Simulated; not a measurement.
MgPd, DFT, PBEsol, all-electron PAW with datasets made for the crystal, scalar-relativistic, run on 1 thread of Arm Neoverse V2 on a shared host.

The cell is COD entry 1538006, as deposited and not checked against the literature; nothing was relaxed. The listed cell was then made from it by scaling, straining or moving an atom.

Command: `dft run input.yaml --threads 1 --pin off --max-ram 3072MiB --backend cpu --events-out ev --progress --plain --runs-dir out`

```yaml
crystal:
  lattice:
    - [3.16, 0.0, 0.0]
    - [0.0, 3.16, 0.0]
    - [0.0, 0.0, 3.1916]
  atoms:
    - { symbol: Mg, position: [0.0, 0.0, 0.0] }
    - { symbol: Pd, position: [0.5, 0.5, 0.5] }
kpoints:
  mp_grid: { grid: [12, 12, 12] }
scf:
  occupations: { method: fermi_dirac, width: 0.03 }
hamiltonian:
  xc: pbesol
  pseudopotentials: { kind: all_electron, datasets: crystal }
output:
  forces: true
  stress: true
  eigenvalues: true
  efg: { contact_densities: true }
```

Task: How large is the problem that the program sets up?

Result: 196 irreducible k-points, 305 plane waves at Γ, 10 bands.

Task: About how long does it take, and how much memory does it use?

Result: 10 s of wall time for 8 SCF iterations, with a peak of 0.52 GiB. Times on shared machines scatter by tens of per cent.

Task: And the same cell and mesh by PAW with the default files, asked for forces, stress, eigenvalues, efg, on the same hardware?

Result: 5.2 s, peak memory 0.39 GiB.
